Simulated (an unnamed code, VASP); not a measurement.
# Ti3AlC2 in two plane-wave programs, part 2 of 2

Wanted: the spread between two codes on one cell, functional and k mesh. The cell is taken from a series of runs on this material, whose earlier steps may have relaxed, scaled, displaced or heated it; both programs get it as it stands.

VASP 6.6.1 and the unnamed code.

So far. Step 2 (VASP: single point, PBEsol, pair 1): The run ends at a pressure of 0.09 GPa, with forces up to 0.018 eV/Å.

### 5. VASP: single point, LDA

Level of this step: LDA; plane waves and PAW (Ti_sv, Al, C) (VASP).

A single point takes one fixed geometry, so differences don't come from the geometry; what else differs is listed under the comparison. The cell compared in this pair holds 145.57 Å³, against 149.15 Å³ for the pair before.

INCAR

```
SYSTEM = Ti3AlC2
PREC = Accurate
ENCUT = 600
EDIFF = 1E-06
NELM = 120
ISMEAR = 0
SIGMA = 0.1
LREAL = .FALSE.
ALGO = Normal
GGA = PW92
NBANDS = 59
LASPH = .TRUE.
LORBIT = 11
LWAVE = .FALSE.
LCHARG = .FALSE.
ISIF = 2
GGA_COMPAT = .FALSE.
KPAR = 2
```

POSCAR

```
Ti3AlC2
1.0
    3.0277175034      0.0000000000      0.0000000000
   -1.5138587517      2.6220802735      0.0000000000
    0.0000000000      0.0000000000     18.3364909955
Ti Al C
6 2 4
Direct
    0.6666666667      0.3333333333      0.3729350566
    0.3333333333      0.6666666667      0.8729350566
    0.3333333333      0.6666666667      0.6270649434
    0.6666666667      0.3333333333      0.1270649434
    0.0000000000      0.0000000000      0.5000000000
    0.0000000000      0.0000000000      0.0000000000
    0.0000000000      0.0000000000      0.7500000000
    0.0000000000      0.0000000000      0.2500000000
    0.3333333333      0.6666666667      0.4307119074
    0.6666666667      0.3333333333      0.9307119074
    0.3333333333      0.6666666667      0.0692880926
    0.6666666667      0.3333333333      0.5692880926
```

KPOINTS

```
Automatic mesh
0
Gamma
12 12 2
0 0 0
```

PAW data sets: Ti_sv, Al and C (LDA family, release 64).

On the command line:

```sh
$ mpirun -np 2 vasp_std
```

Numbers of over 12 decimals in the logs are rounded to 6 here.

The program printed:

```text
[banner, memory and clock lines left out]
running    2 mpi-ranks, on    1 nodes
[...]
[... a notice as in an earlier step ...]

 LDA part: xc-table for (Slater(with rela. corr.)+PW92), standard interpolation
 POSCAR, INCAR and KPOINTS ok, starting setup
[...]
entering main loop
       N       E                     dE             d eps       ncg     rms          rms(c)
DAV:   1     0.135737845902E+04    0.13574E+04   -0.48514E+04  4484   0.206E+03
DAV:   2     0.900073992547E+02   -0.12674E+04   -0.12309E+04  4484   0.621E+02
DAV:   3    -0.114472615410E+03   -0.20448E+03   -0.19721E+03  6658   0.207E+02
DAV:   4    -0.135975018146E+03   -0.21502E+02   -0.21364E+02  6400   0.640E+01
[...]
DAV:  15    -0.110312736739E+03    0.10313E-05   -0.60835E-05  6152   0.691E-02    0.112E-02
DAV:  16    -0.110312735282E+03    0.14566E-05   -0.13445E-05  5688   0.222E-02    0.207E-03
DAV:  17    -0.110312735318E+03   -0.35863E-07   -0.10990E-06  3200   0.834E-03
   1 F= -.11031274E+03 E0= -.11030140E+03  d E =-.226695E-01
```

Parts of OUTCAR (step 5):

```text
  Total        0.1956563      0.1956563      0.1911352      0.0000000      0.0000000      0.0000000
  in kB        2.1534109      2.1534109      2.1036509      0.0000000      0.0000000      0.0000000
  external PRESSURE =       2.1368242 kB  Pullay stress =       0.0000000 kB

 POSITION                                       TOTAL-FORCE (eV/Angst)
 -----------------------------------------------------------------------------------
      1.51386      0.87403      6.83832         0.000000      0.000000     -0.028685
     -0.00000      1.74805     16.00657        -0.000000      0.000000     -0.028685
     -0.00000      1.74805     11.49817        -0.000000      0.000000      0.028685
      1.51386      0.87403      2.32993        -0.000000     -0.000000      0.028685
      0.00000      0.00000      9.16825         0.000000      0.000000      0.000000
      0.00000      0.00000      0.00000         0.000000      0.000000      0.000000
      0.00000      0.00000     13.75237         0.000000     -0.000000      0.000000
      0.00000      0.00000      4.58412         0.000000      0.000000      0.000000
     -0.00000      1.74805      7.89775        -0.000000      0.000000      0.007161
      1.51386      0.87403     17.06599         0.000000     -0.000000      0.007161
     -0.00000      1.74805      1.27050        -0.000000      0.000000     -0.007161
      1.51386      0.87403     10.43875         0.000000     -0.000000     -0.007161
 -----------------------------------------------------------------------------------
    total drift:                                0.000000      0.000000     -0.000000

  FREE ENERGIE OF THE ION-ELECTRON SYSTEM (eV)
  ---------------------------------------------------
  free  energy   TOTEN  =      -110.3127353181 eV

  energy  without entropy=     -110.2900658421  energy(sigma->0) =     -110.30140058

[... 3 further parts left out ...]
[key lines of the parts left out:]
E-fermi :   8.6207
```

The run ends at a pressure of 0.21 GPa, with forces up to 0.029 eV/Å.

### 6. The unnamed code: single point, LDA

The same cell, functional (in two slightly different forms), mesh and smearing now go to the unnamed code, which takes its cutoff from its data sets.

The cell is taken from a series of runs on this material, whose earlier steps may have relaxed, scaled, displaced or heated it; both programs get it as it stands.

input.yaml

```yaml
crystal:
  lattice:
    - [3.0277175034, 0.0, 0.0]
    - [-1.5138587517, 2.6220802735, 0.0]
    - [0.0, 0.0, 18.3364909955]
  atoms:
    - { symbol: Ti, position: [0.6666666667, 0.3333333333, 0.3729350566] }
    - { symbol: Ti, position: [0.3333333333, 0.6666666667, 0.8729350566] }
    - { symbol: Ti, position: [0.3333333333, 0.6666666667, 0.6270649434] }
    - { symbol: Ti, position: [0.6666666667, 0.3333333333, 0.1270649434] }
    - { symbol: Ti, position: [0.0, 0.0, 0.5] }
    - { symbol: Ti, position: [0.0, 0.0, 0.0] }
    - { symbol: Al, position: [0.0, 0.0, 0.75] }
    - { symbol: Al, position: [0.0, 0.0, 0.25] }
    - { symbol: C, position: [0.3333333333, 0.6666666667, 0.4307119074] }
    - { symbol: C, position: [0.6666666667, 0.3333333333, 0.9307119074] }
    - { symbol: C, position: [0.3333333333, 0.6666666667, 0.0692880926] }
    - { symbol: C, position: [0.6666666667, 0.3333333333, 0.5692880926] }
kpoints:
  mp_grid: { grid: [12, 12, 2] }
hamiltonian:
  xc: lda
scf:
  occupations: { method: gaussian, width: 0.1 }
  n_extra_bands: 24
output:
  forces: true
  stress: true
  eigenvalues: true
  dos: { de: 0.005, nscf_kmesh: { grid: [24, 24, 4] } }
```

On the command line:

```sh
$ dft run input.yaml --threads 8 --pin off --max-ram 16384MiB --backend cpu --events-out ev --progress --plain --runs-dir out
```

The program printed:

```text
[...]
Crystal: 12 atoms, lattice volume = 145.572 Å³
Basis set: ecut = 420 eV, 2821 PW (Γ)
Bands: 71, of which v1, the nominal top of the filled ones, is band 47 counted from 1 (46 counted from 0)
Symmetry: 24 space group operations
[...]
k-points: 38 of 288
[...]
k-point 0: bands = [... 43 lower, 11.6069, 13.3203, 13.4101, 13.4101, 13.4203, 13.4203, 13.4400, 14.5459, ... 20 higher]
  k-point 1: bands = [... 43 lower, 11.3444, 13.3844, 13.3844, 13.4152, 13.4152, 13.4152, 13.4152, 14.5544, ... 20 higher]
  k-point 2: bands = [... 43 lower, 11.6225, 13.1914, 13.2207, 13.3208, 13.5072, 13.5074, 13.5206, 14.1341, ... 20 higher]
  k-point 37: bands = [... 43 lower, 11.3213, 11.5483, 11.5483, 11.9478, 11.9478, 13.0514, 13.0514, 14.7020, ... 20 higher]
[key lines of the parts left out:]
SCF converged after 7 iterations
Free energy (F): -16709.796034 eV
Fermi energy:    12.666526 eV
P = ⅓ Tr σ = -0.0031 GPa (-0.031 kbar)
```

Run time: 6.9 s. Hardware: 8 threads of Arm Neoverse V2, shared host; peak memory 1.3 GiB.

### 7. Side by side

What differs besides the data sets and the points named for the pairs above, as far as they apply: VASP's log shows a relativistic correction to its local exchange, the unnamed code's none. Total energies have different zeros and are not compared.

Both answers:

| quantity | unnamed code | VASP | difference |
| --- | --- | --- | --- |
| pressure (GPa) | 0.00 | 0.21 | -0.22 |

The largest component of a force difference here is 29 meV/Å.

### 8. VASP: single point, PBEsol, pair 3

With cell and atoms fixed, the geometry can't cause a difference; cores, projectors, grids and the points listed under the comparison can. The cell compared in this pair holds 149.13 Å³, against 145.57 Å³ for the pair before.

Edit INCAR of step 5 so:

```diff
@@ -9,3 +9,3 @@
 ALGO = Normal
-GGA = PW92
+GGA = PS
 NBANDS = 59
```

POSCAR

```
Ti3AlC2
1.0
    3.0505708328      0.0000000000      0.0000000000
   -1.5252854164      2.6418718372      0.0000000000
    0.0000000000      0.0000000000     18.5038742976
Ti Al C
6 2 4
Direct
    0.6666666667      0.3333333333      0.3731390856
    0.3333333333      0.6666666667      0.8731390856
    0.3333333333      0.6666666667      0.6268609144
    0.6666666667      0.3333333333      0.1268609144
    0.0000000000      0.0000000000      0.5000000000
    0.0000000000      0.0000000000      0.0000000000
    0.0000000000      0.0000000000      0.7500000000
    0.0000000000      0.0000000000      0.2500000000
    0.3333333333      0.6666666667      0.4308285993
    0.6666666667      0.3333333333      0.9308285993
    0.3333333333      0.6666666667      0.0691714007
    0.6666666667      0.3333333333      0.5691714007
```

KPOINTS is that of step 5.

PAW data sets: Ti_sv, Al and C (PBE family, release 64).

On the command line:

```sh
$ mpirun -np 2 vasp_std
```

The program printed:

```text
[banner, memory and clock lines left out]
running    2 mpi-ranks, on    1 nodes
[...]
[... a notice as in an earlier step ...]

 LDA part: xc-table for (Slater+PW92), standard interpolation
 POSCAR, INCAR and KPOINTS ok, starting setup
[...]
entering main loop
       N       E                     dE             d eps       ncg     rms          rms(c)
DAV:   1     0.136557019127E+04    0.13656E+04   -0.48312E+04  4484   0.206E+03
DAV:   2     0.956283516457E+02   -0.12699E+04   -0.12344E+04  4484   0.624E+02
DAV:   3    -0.110296177591E+03   -0.20592E+03   -0.19846E+03  6668   0.208E+02
DAV:   4    -0.132283248768E+03   -0.21987E+02   -0.21852E+02  6400   0.648E+01
[...]
DAV:  15    -0.106792517178E+03    0.63267E-06   -0.54565E-05  6440   0.610E-02    0.129E-02
DAV:  16    -0.106792514489E+03    0.26897E-05   -0.18633E-05  5504   0.275E-02    0.205E-03
DAV:  17    -0.106792514589E+03   -0.10082E-06   -0.18171E-06  3432   0.106E-02
   1 F= -.10679251E+03 E0= -.10678135E+03  d E =-.223344E-01
```

Parts of OUTCAR (step 8):

```text
  Total        0.0877189      0.0877189      0.0904677      0.0000000     -0.0000000      0.0000000
  in kB        0.9424286      0.9424286      0.9719600      0.0000000     -0.0000000      0.0000000
  external PRESSURE =       0.9522724 kB  Pullay stress =       0.0000000 kB

 POSITION                                       TOTAL-FORCE (eV/Angst)
 -----------------------------------------------------------------------------------
      1.52529      0.88062      6.90452         0.000000      0.000000     -0.017011
     -0.00000      1.76125     16.15646        -0.000000      0.000000     -0.017011
     -0.00000      1.76125     11.59936        -0.000000      0.000000      0.017011
      1.52529      0.88062      2.34742         0.000000     -0.000000      0.017011
      0.00000      0.00000      9.25194        -0.000000      0.000000      0.000000
      0.00000      0.00000      0.00000        -0.000000      0.000000      0.000000
      0.00000      0.00000     13.87791        -0.000000      0.000000      0.000000
      0.00000      0.00000      4.62597        -0.000000      0.000000      0.000000
     -0.00000      1.76125      7.97200        -0.000000     -0.000000      0.003607
      1.52529      0.88062     17.22394        -0.000000      0.000000      0.003607
     -0.00000      1.76125      1.27994        -0.000000     -0.000000     -0.003607
      1.52529      0.88062     10.53188        -0.000000      0.000000     -0.003607
 -----------------------------------------------------------------------------------
    total drift:                               -0.000000      0.000000      0.000000

  FREE ENERGIE OF THE ION-ELECTRON SYSTEM (eV)
  ---------------------------------------------------
  free  energy   TOTEN  =      -106.7925145894 eV

  energy  without entropy=     -106.7701802320  energy(sigma->0) =     -106.78134741

[... 1 part as in an earlier step ...]

[... 2 further parts left out ...]
[key lines of the parts left out:]
E-fermi :   8.4785
```

The run ends at a pressure of 0.10 GPa, with forces up to 0.017 eV/Å.

### 9. The unnamed code: single point, PBEsol, pair 3

The same cell, functional, mesh and smearing now go to the unnamed code, which takes its cutoff from its data sets.

The cell is taken from a series of runs on this material, whose earlier steps may have relaxed, scaled, displaced or heated it; both programs get it as it stands.

input.yaml

```yaml
crystal:
  lattice:
    - [3.0505708328, 0.0, 0.0]
    - [-1.5252854164, 2.6418718372, 0.0]
    - [0.0, 0.0, 18.5038742976]
  atoms:
    - { symbol: Ti, position: [0.6666666667, 0.3333333333, 0.3731390856] }
    - { symbol: Ti, position: [0.3333333333, 0.6666666667, 0.8731390856] }
    - { symbol: Ti, position: [0.3333333333, 0.6666666667, 0.6268609144] }
    - { symbol: Ti, position: [0.6666666667, 0.3333333333, 0.1268609144] }
    - { symbol: Ti, position: [0.0, 0.0, 0.5] }
    - { symbol: Ti, position: [0.0, 0.0, 0.0] }
    - { symbol: Al, position: [0.0, 0.0, 0.75] }
    - { symbol: Al, position: [0.0, 0.0, 0.25] }
    - { symbol: C, position: [0.3333333333, 0.6666666667, 0.4308285993] }
    - { symbol: C, position: [0.6666666667, 0.3333333333, 0.9308285993] }
    - { symbol: C, position: [0.3333333333, 0.6666666667, 0.0691714007] }
    - { symbol: C, position: [0.6666666667, 0.3333333333, 0.5691714007] }
kpoints:
  mp_grid: { grid: [12, 12, 2] }
hamiltonian:
  xc: pbesol
scf:
  occupations: { method: gaussian, width: 0.1 }
  n_extra_bands: 24
output:
  forces: true
  stress: true
  eigenvalues: true
  dos: { de: 0.005, nscf_kmesh: { grid: [24, 24, 4] } }
```

On the command line:

```sh
$ dft run input.yaml --threads 8 --pin off --max-ram 16384MiB --backend cpu --events-out ev --progress --plain --runs-dir out
```

The program printed:

```text
[...]
Crystal: 12 atoms, lattice volume = 149.127 Å³
Basis set: ecut = 420 eV, 2881 PW (Γ), exchange–correlation on 48×48×250 points (8 copies of the dense FFT grid, shifted against one another)
Bands: 71, of which v1, the nominal top of the filled ones, is band 47 counted from 1 (46 counted from 0)
Symmetry: 24 space group operations
[...]
k-points: 38 of 288
[...]
k-point 0: bands = [... 43 lower, 11.4298, 13.1562, 13.2544, 13.2544, 13.2639, 13.2639, 13.2796, 14.3437, ... 20 higher]
  k-point 1: bands = [... 43 lower, 11.1526, 13.2225, 13.2225, 13.2591, 13.2591, 13.2591, 13.2591, 14.3525, ... 20 higher]
  k-point 2: bands = [... 43 lower, 11.4444, 13.0371, 13.0659, 13.1588, 13.3454, 13.3492, 13.3618, 13.9498, ... 20 higher]
  k-point 37: bands = [... 43 lower, 11.1722, 11.3716, 11.3716, 11.7780, 11.7780, 12.8917, 12.8917, 14.4947, ... 20 higher]
[key lines of the parts left out:]
SCF converged after 6 iterations
Free energy (F): -16889.297778 eV
Fermi energy:    12.513187 eV
P = ⅓ Tr σ = -0.0202 GPa (-0.202 kbar)
```

Run time: 6.8 s. Hardware: 8 threads of Arm Neoverse V2, shared host; peak memory 1.3 GiB.

### 10. Comparison

The two programs side by side:

| quantity | unnamed code | VASP | difference |
| --- | --- | --- | --- |
| pressure (GPa) | -0.02 | 0.10 | -0.12 |

The largest component of a force difference here is 18 meV/Å.

### 11. What came out

```
difference in pressure (single point, PBEsol, pair 1) : -0.11 GPa
difference in pressure (single point, LDA)            : -0.22 GPa
r.m.s. force difference (single point, LDA)           : 10.0 meV/Å
difference in pressure (single point, PBEsol, pair 3) : -0.12 GPa
```

What this shows: The r.m.s. force difference is 10.0 meV/Å (single point, LDA), within the 12 meV/Å picked in this series as the mark of a large difference. 2 further pairs of this series are not shown here. Such differences can come from data sets, numerical settings and the points named under the comparisons, not from the functional's error against experiment.

[Lines on the potential files, build, host, timing and source positions are cut from VASP's logs without a mark.]

[Logs are printed without paths, hosts, clocks, repeated set-up lines and the standing remarks that a program may print on its own settings, such as how far it seeks lower states.]

[Hosts, paths, dates, database ids (printed as entryN), source tags and the programs' standing remarks are cut or masked in the printed files.]

[VASP runs that did not converge can be left out without a line of their own.]
